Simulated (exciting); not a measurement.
# Ti3Sn (Fm-3m) in exciting: reference runs

Reference runs on Ti3Sn: the cell as given.

All numbers are computed with exciting sodium; they aren't measurements. Logs are shortened: lines on timing, memory, paths and dates and some standing lists are left out, and cuts for length are marked.

## (1) The crystal as given

The structure is cubic, space group Fm-3m (No. 225). The conventional cell has a = 6.610 Å, b = 6.610 Å, c = 6.610 Å, α = 90.00°, β = 90.00°, γ = 90.00°. Sn (site symmetry m-3m) is surrounded by 8 Ti at 2.86 Å. Ti (site symmetry m-3m) is surrounded by 8 Ti at 2.86 Å. Around Ti (site symmetry -43m) lie 4 Sn at 2.86 Å and 4 Ti at 2.86 Å.

Measurements of this composition are mostly on another form, of space group No. 194.

## (2) Single point, PBEsol

input.xml

```xml
<input>
  <title>Ti3Sn</title>
  <structure speciespath="./" tshift="false">
    <crystal scale="1">
      <basevect>0.000000000000 6.245922787113 6.245922787113</basevect>
      <basevect>6.245922787113 0.000000000000 6.245922787113</basevect>
      <basevect>6.245922787113 6.245922787113 0.000000000000</basevect>
    </crystal>
    <species speciesfile="Sn.xml" rmt="2.3">
      <atom coord="0.500000000000 0.500000000000 0.500000000000"/>
    </species>
    <species speciesfile="Ti.xml" rmt="2">
      <atom coord="0.000000000000 0.000000000000 0.000000000000"/>
      <atom coord="0.250000000000 0.250000000000 0.250000000000"/>
      <atom coord="0.750000000000 0.750000000000 0.750000000000"/>
    </species>
  </structure>
  <groundstate do="fromscratch" ngridk="7 7 7" rgkmax="9" gmaxvr="14" lmaxapw="10" lmaxmat="10" lmaxvr="8" xctype="GGA_PBE_SOL" stype="Fermi Dirac" swidth="0.00183747" nempty="26" ValenceRelativity="iora*" epsengy="1e-05" epspot="1e-05" maxscl="60" tforce="true" outputlevel="normal"/>
</input>
```

Potentials or basis: all-electron LAPW+lo, shipped species files, valence relativity iora*.

Started as:

```sh
> OMP_NUM_THREADS=1 exciting_smp
```

INFO.OUT:

```text
================================================================================
EXCITING SODIUM started
[... 10 lines left out ...]

 Lattice vectors (cartesian) :
      0.0000000000      6.2459227871      6.2459227871
      6.2459227871      0.0000000000      6.2459227871
      6.2459227871      6.2459227871      0.0000000000

 Reciprocal lattice vectors (cartesian) :
     -0.5029829475      0.5029829475      0.5029829475
      0.5029829475     -0.5029829475      0.5029829475
      0.5029829475      0.5029829475     -0.5029829475

 Unit cell volume                           :     487.3262764815
 Brillouin zone volume                      :       0.5090023367

 Species :    1 (Sn)
     parameters loaded from                 :    Sn.xml
     name                                   :    tin
     nuclear charge                         :     -50.00000000
     electronic charge                      :      50.00000000
     atomic mass                            :  216395.09200000
     muffin-tin radius                      :       2.30000000
     # of radial points in muffin-tin       :     400

     atomic positions (lattice) :
       1 :   0.50000000  0.50000000  0.50000000

 Species :    2 (Ti)
     parameters loaded from                 :    Ti.xml
     name                                   :    titanium
     nuclear charge                         :     -22.00000000
     electronic charge                      :      22.00000000
     atomic mass                            :   87256.20311000
     muffin-tin radius                      :       2.00000000
     # of radial points in muffin-tin       :     350

     atomic positions (lattice) :
       1 :   0.00000000  0.00000000  0.00000000
       2 :   0.25000000  0.25000000  0.25000000
       3 :   0.75000000  0.75000000  0.75000000

 Total number of atoms per unit cell        :       4

 Spin treatment                             :    spin-unpolarised

 Number of Bravais lattice symmetries       :      48
 Number of crystal symmetries               :      48

 k-point grid                               :       7    7    7
 Total number of k-points                   :      20
 k-point set is reduced with crystal symmetries
[... 19 lines left out ...]

 Number of empty states                     :      26
 Total number of valence states             :      55

 Maximum Hamiltonian size                   :     816
 Maximum number of plane-waves              :     760
 Total number of local-orbitals             :      56

 Exchange-correlation type                  :      22
     PBEsol, Phys. Rev. Lett. 100, 136406 (2008)
     Generalised gradient approximation (GGA)

[... 20 lines left out ...]
+ SCF iteration number :    1                                                  +
++++++++++++++++++++++++++++++++++++++++++++++++++++++++++++++++++++++++++++++++
 Total energy                               :     -8722.67033855
 _______________________________________________________________
 Fermi energy                               :         0.35164906
 Kinetic energy                             :      9091.13616234
 Coulomb energy                             :    -17527.85529487
 Exchange energy                            :      -279.59825395
 Correlation energy                         :        -6.35295207
[... 476 lines left out ...]
 RMS change in effective potential (target) :  0.298115E-07  ( 0.100000E-04)
 Absolute change in total energy   (target) :  0.369505E-05  ( 0.100000E-04)
 Charge distance                   (target) :  0.132254E-07  ( 0.100000E-04)
 Abs. change in max-nonIBS-force   (target) :   0.00000      ( 0.500000E-04)

++++++++++++++++++++++++++++++++++++++++++++++++++++++++++++++++++++++++++++++++
| Convergency criteria checked for the last 2 iterations                       +
| Convergence targets achieved. Performing final SCF iteration                 +
++++++++++++++++++++++++++++++++++++++++++++++++++++++++++++++++++++++++++++++++
 Total energy                               :     -8734.99438837
 _______________________________________________________________
 Fermi energy                               :         0.35179426
 Kinetic energy                             :      9083.96855395
 Coulomb energy                             :    -17532.63724830
 Exchange energy                            :      -279.97055711
 Correlation energy                         :        -6.35513691

 DOS at Fermi energy (states/Ha/cell)       :       271.59589808

 Electron charges :
     core                                   :        60.00000000
     core leakage                           :         0.00040147
     valence                                :        56.00000000
     interstitial                           :         9.89761154
     charge in muffin-tin spheres :
                  atom     1    Sn          :        47.49299151
                  atom     2    Ti          :        19.56121337
                  atom     3    Ti          :        19.52409179
                  atom     4    Ti          :        19.52409179
     total charge in muffin-tins            :       106.10238846
     total charge                           :       116.00000000

++++++++++++++++++++++++++++++++++++++++++++++++++++++++++++++++++++++++++++++++
+ Self-consistent loop stopped                                                 +
++++++++++++++++++++++++++++++++++++++++++++++++++++++++++++++++++++++++++++++++
 STATE.OUT is written

--------------------------------------------------------------------------------
- Writing atomic positions and forces                                          -
--------------------------------------------------------------------------------

 Atomic positions (lattice) :
 atom     1  Sn  :     0.50000000    0.50000000    0.50000000
 atom     2  Ti  :     0.00000000    0.00000000    0.00000000
 atom     3  Ti  :     0.25000000    0.25000000    0.25000000
 atom     4  Ti  :     0.75000000    0.75000000    0.75000000

 Total atomic forces including IBS (cartesian) :
 atom     1  Sn  :     0.00000000   -0.00000000   -0.00000000
 atom     2  Ti  :     0.00000000   -0.00000000    0.00000000
 atom     3  Ti  :    -0.00000000    0.00000000    0.00000000
 atom     4  Ti  :     0.00000000    0.00000000    0.00000000

 Atomic force components including IBS (cartesian) :
 atom     1  Sn  :     0.00000000    0.00000000    0.00000000   HF force
                 :     0.00000000   -0.00000000    0.00000000   core correction
                 :     0.00000000   -0.00000000   -0.00000000   IBS correction
 atom     2  Ti  :    -0.00000000   -0.00000000   -0.00000000   HF force
                 :     0.00000000   -0.00000000   -0.00000000   core correction
                 :     0.00000000   -0.00000000   -0.00000000   IBS correction
 atom     3  Ti  :    -0.00000000   -0.00000000   -0.00000000   HF force
                 :    -0.00000000    0.00000000    0.00000000   core correction
                 :    -0.00000000    0.00000000   -0.00000000   IBS correction
 atom     4  Ti  :    -0.00000000   -0.00000000    0.00000000   HF force
                 :     0.00000000   -0.00000000    0.00000000   core correction
                 :     0.00000000    0.00000000    0.00000000   IBS correction

********************************************************************************
[... 7 lines left out ...]
| EXCITING SODIUM stopped                                                      =
================================================================================
```

WARNINGS.OUT:

```text
Inversion symmetry is present. Consider using input%groundstate%solver%type = "inversionsymmetry"
```

Run time: 9.4 min. Hardware: 1 thread of Arm Neoverse V1, shared host; peak memory 0.21 GiB.

What came out:

```
Free energy                                       : -237691.3829 eV
Band gap on the k mesh                            : none (metal or under the smearing width)
All electrons inside the program's atomic spheres : Sn 47.49; Ti 19.56, 19.52 (radii Sn 2.3, Ti 2.0 bohr)
```

Levels at points of the mesh, in eV from the Fermi level:
| k point | band 26 | band 27 | band 28 | band 29 | band 30 | band 31 |
| --- | --- | --- | --- | --- | --- | --- |
| (0.00, 0.00, 0.00) | -1.53 | -0.05 | -0.05 | -0.05 | 1.93 | 2.09 |

Caveat: the log's total energy holds no entropy term; the free energy is that total less TS from the occupations.
